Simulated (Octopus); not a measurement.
# NbB2 (P6/mmm) in Octopus: equation of state

How stiff is NbB2 in PBE, and what volume does it want? The cell is scaled to several volumes.

Program: Octopus 16.4. These are calculated values, not measurements. Logs are shortened: lines on timing, memory, paths and dates and some standing lists are left out, and cuts for length are marked.

## (1) Starting point

It takes space group P6/mmm (No. 191, hexagonal). Conventional cell: a = 3.086 Å, b = 3.086 Å, c = 3.306 Å, α = 90.00°, β = 90.00°, γ = 120.00°. Nb (site symmetry 6/mmm) has 12 B at 2.43 Å as nearest neighbours. B (site symmetry -6m2) is surrounded by 3 B at 1.78 Å.

## (2) Equation of state, PBE, 9.09 Å³/atom

Contents of inp:

```
CalculationMode = gs
UnitsOutput = eV_Angstrom
PeriodicDimensions = 3
ExperimentalFeatures = yes
PseudopotentialSet = pseudodojo_pbe
%LatticeParameters
 1*angstrom | 1*angstrom | 1*angstrom
%
%LatticeVectors
 3.086 | 0 | 0
 -1.543 | 2.6725543961 | 0
 0 | 0 | 3.306
%
%ReducedCoordinates
 "Nb" | 0 | 0 | 0
 "B" | 0.6666666667 | 0.3333333333 | 0.5
 "B" | 0.3333333333 | 0.6666666667 | 0.5
%
%Spacing
 0.12344000*angstrom | 0.12344000*angstrom | 0.12244444*angstrom
%
DerivativesOrder = 8
%KPointsGrid
 10 | 10 | 8
%
KPointsUseSymmetries = yes
XCFunctional = gga_x_pbe + gga_c_pbe
SmearingFunction = fermi_dirac
Smearing = 0.05*eV
ExtraStates = 9
Eigensolver = chebyshev_filter
ConvRelDens = 3e-7
MaximumIter = 120
```

Potentials or basis: pseudodojo_pbe (PseudoDojo 0.5, PBE).

The run is started by

```sh
$ OMP_NUM_THREADS=1 octopus > out.log
```

out.log:

```text
Running octopus

[... 17 lines left out ...]

****************************** Species *******************************
  Species 'Nb'
    type             : pseudopotential
    file             : 'Nb.upf'
    file format      : UPF2
    valence charge   : 13.0
    atomic number    :  41
    form on file     : kleinman-bylander
    lmax             : 2
    llocal           : -1
    projectors per l : 2
    total projectors : 6
    application form : kleinman-bylander
    orbitals         : 10
    bound orbitals   : 10

  Species 'B'
    type             : pseudopotential
    file             : 'B.upf'
    file format      : UPF2
    valence charge   : 3.0
    atomic number    :   5
    form on file     : kleinman-bylander
    lmax             : 1
    llocal           : -1
    projectors per l : 2
    total projectors : 4
    application form : kleinman-bylander
    orbitals         :  4
    bound orbitals   :  4

**********************************************************************

***************************** Symmetries *****************************
Space group No.  191
International: P6/mmm
Schoenflies: D6h^1
Info: The system has    24 symmorphic symmetries that can be used.
  Index                Rotation matrix                      Fractional translations
    1 :     1   0   0     0   1   0     0   0   1      0.000000    0.000000    0.000000
    2 :    -1   0   0     0  -1   0     0   0  -1      0.000000    0.000000    0.000000
    3 :     1   1   0    -1   0   0     0   0   1      0.000000    0.000000    0.000000
    4 :    -1  -1   0     1   0   0     0   0  -1      0.000000    0.000000    0.000000
    5 :     0   1   0    -1  -1   0     0   0   1      0.000000    0.000000    0.000000
    6 :     0  -1   0     1   1   0     0   0  -1      0.000000    0.000000    0.000000
[... 16 lines left out ...]
   23 :     1   0   0    -1  -1   0     0   0  -1      0.000000    0.000000    0.000000
   24 :    -1   0   0     1   1   0     0   0   1      0.000000    0.000000    0.000000
Info: The system also has     0 nonsymmorphic symmetries (not used for electrons).
**********************************************************************

Input: [CurvMethod = curv_affine]
Input: [DerivativesStencil = stencil_stargeneral]

****************************** Lattice *******************************
  Lattice Vectors [A]
    3.086000    0.000000    0.000000
   -1.543000    2.672554    0.000000
    0.000000    0.000000    3.306000
  Cell volume =            27.2662 [A^3]
  Reciprocal-Lattice Vectors [A^-1]
    2.036029    1.175502   -0.000000
    0.000000    2.351004    0.000000
    0.000000   -0.000000    1.900540
  Cell angles [degree]
    alpha =   90.000
    beta  =   90.000
    gamma =  120.000
**********************************************************************

Checking if the generated full k-point grid is symmetric

    70 k-points generated from parameters :
 ---------------------------------------------------
    n =   10   10    8

    s1  =  0.00  0.00  0.00

   index |      weight  |             coordinates              |
       1 |     0.001250 |    0.000000    0.000000    0.000000  |
       2 |     0.007500 |    0.100000    0.000000    0.000000  |
       3 |     0.002500 |    0.000000    0.000000    0.125000  |
       4 |     0.007500 |    0.100000    0.100000    0.000000  |
       5 |     0.015000 |    0.100000    0.000000    0.125000  |
       6 |     0.015000 |    0.100000    0.100000    0.125000  |
[... 62 lines left out ...]
      69 |     0.007500 |    0.400000    0.200000    0.500000  |
      70 |     0.003750 |    0.500000    0.000000    0.500000  |

Input: [SmearingFunction = fermi_dirac]
Input: [SymmetrizeDensity = yes]

******************************* States *******************************
Total electronic charge  =       19.000
Number of states         =       19
States block-size        =        4
**********************************************************************
[... 5 lines left out ...]
Simulation Box:
  Type = parallelepiped
  Lengths [A] = (   3.086,   3.086,   3.306)
Main mesh:
  Spacing [A] = ( 0.123, 0.123, 0.122)    volume/point [A^3] =      0.00162
  # inner mesh =      16875
  # total mesh =      53011
  Grid Cutoff [eV] =  2467.804856    Grid Cutoff [Ry] =   181.380327
**********************************************************************

Checking if the real-space grid is symmetric
Input: [StatesPack = yes]
Input: [StatesOrthogonalization = cholesky_serial]
[... 20 lines left out ...]
**********************************************************************

Info: FFT grid dimensions       = 25 x 25 x 27
      Total grid size           = 16875 (      0.1 MiB )
      Inefficient FFT grid. A better grid would be: 28 28 28
Input: [FilterPotentials = filter_TS]
Info: Pseudopotential for Nb
  Radii for localized parts:
    local part     =  1.3 A
    non-local part =  1.2 A
    orbitals       =  6.4 A

Info: Pseudopotential for B
  Radii for localized parts:
    local part     =  1.1 A
    non-local part =  0.9 A
    orbitals       =  5.7 A

Input: [RelativisticCorrection = non_relativistic]
[... 11 lines left out ...]
      Block       2 contains       4 states:       5 -       8
      Block       3 contains       4 states:       9 -      12
      Block       4 contains       4 states:      13 -      16
      Block       5 contains       3 states:      17 -      19
Info: Ground-state allocation done.
Info: Could not find 'restart/gs' directory for restart.
[... 18 lines left out ...]
** Warning:
**   Cannot do LCAO for all states because there are not enough atomic orbitals.
**   Required: 19. Available: 18. 1 orbitals will be randomized.

Info: Unnormalized total charge =     18.999721
Info: Renormalized total charge =     19.000000

** Warning:
**   Symmetrization discrepancy ratio (scalar) =  1.32371E-04

Info: Setting up Hamiltonian.
Info: Performing initial LCAO calculation with     18 orbitals.
Info: Getting Hamiltonian matrix elements.

Eigenvalues [eV]
 #st  Spin   Eigenvalue      Occupation
#k =       1, k = (  0.000000,  0.000000,  0.000000)
   1   --   -40.401174       2.000000
   2   --   -16.908153       2.000000
   3   --   -16.389505       2.000000
   4   --   -16.389479       2.000000
   5   --    -3.137234       2.000000
   6   --     7.008508       2.000000
[... 10 lines left out ...]
  17   --    18.372759       0.000000
  18   --    24.273310       0.000000
#k =       2, k = (  0.100000,  0.000000,  0.000000)
   1   --   -40.361272       2.000000
   2   --   -16.881719       2.000000
   3   --   -16.405233       2.000000
   4   --   -16.397997       2.000000
   5   --    -2.911030       2.000000
   6   --     6.802862       2.000000
[... 10 lines left out ...]
  17   --    18.681217       0.000000
  18   --    24.603563       0.000000
[... 68 further k-points ...]
Fermi energy =    17.353130 eV
Generating random wavefunctions for states       19 and above
Orthogonalizing wavefunctions.
Info: Ground-state restart information will be written to 'restart/gs'.
Info: SCF using complex wavefunctions.
Info: Starting SCF iteration.

** Warning:
**   Symmetrization discrepancy ratio (scalar) =  4.49081E-02

*********************** SCF CYCLE ITER #    1 ************************
 etot  = -1.79457155E+03 abs_ev   =  4.39E+01 rel_ev   =  3.58E-01
 ediff =        6.59E+01 abs_dens =  3.09E+00 rel_dens =  1.63E-01
Matrix vector products: 1750
Converged eigenvectors: 0

#  State  KPoint  Eigenvalue [eV]  Occupation    Error
      1       1      -40.405229    2.000000   ( 3.8E-06)
      1       3      -40.400719    2.000000   ( 1.7E-05)
      1       2      -40.394525    2.000000   ( 9.2E-06)
      1       5      -40.390046    2.000000   ( 4.1E-05)
      1       8      -40.389806    2.000000   ( 4.4E-05)
      1      11      -40.379209    2.000000   ( 4.8E-05)
      1      19      -40.378857    2.000000   ( 6.0E-05)
      1       4      -40.375096    2.000000   ( 2.1E-05)

  [output of 656 eigenvalues skipped: maximum error = 4.7E-02]

     10      35       12.621533    1.689397   ( 1.9E-02)
     10      55       12.672236    1.327281   ( 1.0E-02)
     10      27       12.689574    1.164873   ( 1.6E-02)
     11      11       12.730247    0.764184   ( 2.0E-02)
     10      28       12.741336    0.662537   ( 1.2E-02)
     11      39       12.752647    0.566390   ( 2.5E-02)
[... 9 lines left out ...]
     10      32       12.997747    0.005855   ( 1.3E-02)
     11      26       13.010776    0.004515   ( 9.3E-03)

  [output of 641 eigenvalues skipped: maximum error = 2.6E-01]

     19       7       32.173763    0.000000   ( 2.3E-01)
     19      16       32.183251    0.000000   ( 2.1E-01)
     19       4       32.800226    0.000000   ( 2.5E-01)
     19       9       32.931771    0.000000   ( 2.4E-01)
     19      21       33.123537    0.000000   ( 2.1E-01)
     19      13       33.269709    0.000000   ( 2.6E-01)
     19       5       33.572347    0.000000   ( 2.8E-01)
     19       6       33.809685    0.000000   ( 2.4E-01)

Density of states:

----------------------%-----------------------------------------------
----------------------%-----------------------------------------------
----------------------%-----------------------------------------------
----------------------%-----------------------------------------------
----------------------%-----------------------------------------------
----------------------%-----------------------------------------------
%---------------------%-----------------------------------------------
%---------------------%---------------------%-------%%%%%-%-----------
%---------------------%--------------%----%%%%---%%%%%%%%%%%%%--------
%--------------------%%-------------%%%%%%%%%%%%%%%%%%%%%%%%%%%%%--%--
                                                 ^

Fermi energy =    12.706214 eV

**********************************************************************

*********************** SCF CYCLE ITER #    2 ************************
 etot  = -1.85175801E+03 abs_ev   =  1.86E+01 rel_ev   =  1.32E-01
 ediff =        2.10E+00 abs_dens =  1.82E+00 rel_dens =  9.56E-02
Matrix vector products: 1750
Converged eigenvectors: 0

[... levels of this cycle ...]

Fermi energy =    12.062487 eV

**********************************************************************

*********************** SCF CYCLE ITER #    3 ************************
 etot  = -1.85719500E+03 abs_ev   =  1.70E+00 rel_ev   =  1.19E-02
 ediff =        2.00E-01 abs_dens =  1.63E-01 rel_dens =  8.56E-03
Matrix vector products: 1750
Converged eigenvectors: 0
[... 121 lines left out ...]
[... levels of this cycle ...]

Fermi energy =    11.956900 eV

**********************************************************************

*********************** SCF CYCLE ITER #   14 ************************
 etot  = -1.85708731E+03 abs_ev   =  5.60E-05 rel_ev   =  3.91E-07
 ediff =        2.07E-06 abs_dens =  3.28E-06 rel_dens =  1.73E-07
Matrix vector products: 1750
Converged eigenvectors: 70

#  State  KPoint  Eigenvalue [eV]  Occupation    Error
      1       1      -43.771704    2.000000   ( 1.8E-08)
      1       3      -43.768220    2.000000   ( 2.2E-08)
      1       2      -43.762772    2.000000   ( 2.2E-08)
      1       8      -43.759794    2.000000   ( 1.9E-08)
      1       5      -43.759306    2.000000   ( 2.2E-08)
      1      19      -43.751348    2.000000   ( 2.4E-08)
      1      11      -43.750925    2.000000   ( 1.8E-08)
      1      33      -43.747844    2.000000   ( 2.3E-08)

  [output of 656 eigenvalues skipped: maximum error = 3.2E-07]

     11      19       11.869731    1.702237   ( 3.2E-07)
     12      19       11.869738    1.702204   ( 3.0E-07)
     12      38       11.888579    1.593608   ( 2.1E-07)
     10      30       11.923706    1.320277   ( 2.7E-07)
     11      15       11.925098    1.307728   ( 1.7E-07)
     11      22       11.929937    1.263296   ( 3.4E-07)
[... 9 lines left out ...]
     10      55       12.323186    0.001316   ( 2.0E-07)
     10      36       12.335759    0.001024   ( 2.4E-07)

  [output of 641 eigenvalues skipped: maximum error = 1.0E-01]

     19       5       29.199353    0.000000   ( 9.9E-02)
     19      12       29.391853    0.000000   ( 7.3E-02)
     19       7       29.507762    0.000000   ( 8.5E-02)
     19       6       29.648960    0.000000   ( 9.6E-02)
     19      21       29.651460    0.000000   ( 8.5E-02)
     19      10       30.142108    0.000000   ( 8.0E-02)
     19       9       30.348144    0.000000   ( 8.3E-02)
     19      16       30.387518    0.000000   ( 9.3E-02)

Density of states:

----------------------%-----------------------------------------------
----------------------%-----------------------------------------------
----------------------%-----------------------------------------------
----------------------%-----------------------------------------------
----------------------%-----------------------------------------------
----------------------%-----------------------------------------------
%---------------------%-------------------------%-----%---------------
%---------------------%-----------------------%%%----%%%-%%%-%--------
%---------------------%------------------%----%%%%--%%%%%%%%-%%%%%----
%---------------------%%----------------%%%%%%%%%%%%%%%%%%%%%%%%%%%---
                                                    ^

Fermi energy =    11.956901 eV

**********************************************************************

Info: SCF converged in   14 iterations

** Warning:
**   Some of the states are not fully converged!

Info: Number of matrix-vector products:      24500
Info: Finished writing information to 'restart/gs'.

Octopus emitted 18 warnings.
```

Run time: 6.5 min. Hardware: 1 thread of Arm Neoverse V1, shared host; peak memory 1.3 GiB.

What came out:

```
Free energy            : -1857.0971 eV
Band gap on the k mesh : none (metal or under the smearing width)
```

## (3) Equation of state, PBE, 8.91 Å³/atom (volume scaled by 0.98)

Changes to inp since step 2:

```diff
@@ -9,5 +9,5 @@
 %LatticeVectors
- 3.086 | 0 | 0
- -1.543 | 2.6725543961 | 0
- 0 | 0 | 3.306
+ 3.0652879665 | 0 | 0
+ -1.5326439833 | 2.654617249 | 0
+ 0 | 0 | 3.283811412
 %
@@ -19,3 +19,3 @@
 %Spacing
- 0.12344000*angstrom | 0.12344000*angstrom | 0.12244444*angstrom
+ 0.12261152*angstrom | 0.12261152*angstrom | 0.12162264*angstrom
 %
@@ -33 +33,6 @@
 MaximumIter = 120
+%Output
+ density | cube
+ elf | cube
+ potential | cube
+%
```

Potentials or basis: pseudodojo_pbe (PseudoDojo 0.5, PBE).

The run is started by

```sh
$ OMP_NUM_THREADS=1 octopus > out.log
```

Wall time 6.5 min (1 thread of Arm Neoverse V1, shared host); peak memory 1.3 GiB.

It converged, with:

```yaml
Free_energy: -1857.0642 eV
Band_gap_on_the_k_mesh: none (metal or under the smearing width)
```

(Part 1 of 2 ends here.)
